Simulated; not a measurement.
A crystal relaxed with r2SCAN+rVV10 in a PAW code has space group Cmc2_1 (No. 36) and a = 4.594 Å, b = 7.444 Å, c = 13.772 Å.

| atom | site | x | y | z |
| --- | --- | --- | --- | --- |
| Xx | 4a | 0.5000 | 0.8471 | 0.0040 |
| I | 4a | 0.5000 | 0.5884 | 0.1375 |
| I | 4a | 0.5000 | 0.1050 | 0.8703 |

r2SCAN gives an indirect gap of 2.10 eV, from Γ–Z (0.67 of the way from Γ) to Y; the least direct gap is 2.33 eV at Y. HSE06 gives an indirect gap of 2.72 eV, from Γ–Z (0.67 of the way from Γ) to Y; the least direct gap is 2.99 eV at Y. Meshes: r2SCAN 6×6×2, HSE06 4×4×2.

Question: Which element is Xx?
A. Cd
B. Hg
C. Mg
D. Zn

Answer: B. Xx is Hg: HgI2 (started from an entry of an open crystallographic database). Hg is surrounded by 2 I at 2.66 Å; I is surrounded by 1 Hg at 2.66 Å.

(Simulation; spin polarisation is off.)

Spin-orbit coupling is left out; in compounds of Pb, Bi, Tl or Hg it can lower a gap by up to about 1 eV, split its edges or invert the bands.

Where an edge lies off the special points, it is a point of the mesh or the k point where a search put PBE's edge or least direct gap, reused for the other functionals, whose own edges may lie a little apart.

The meshes of the hybrids are coarse, so their gaps aren't converged to the digits shown.

Time and hardware: 5 of the runs behind this (inputs of 6 atoms) needed 20 s to 4.6 min of wall time each (median 42 s), on 2 threads (processor not recorded). Of these: r2SCAN single point, 40 s; PBE band structure, 42 s; r2SCAN+rVV10 relaxation, 4.6 min. The times give a sense of scale, and aren't a controlled comparison. The program was a development build.
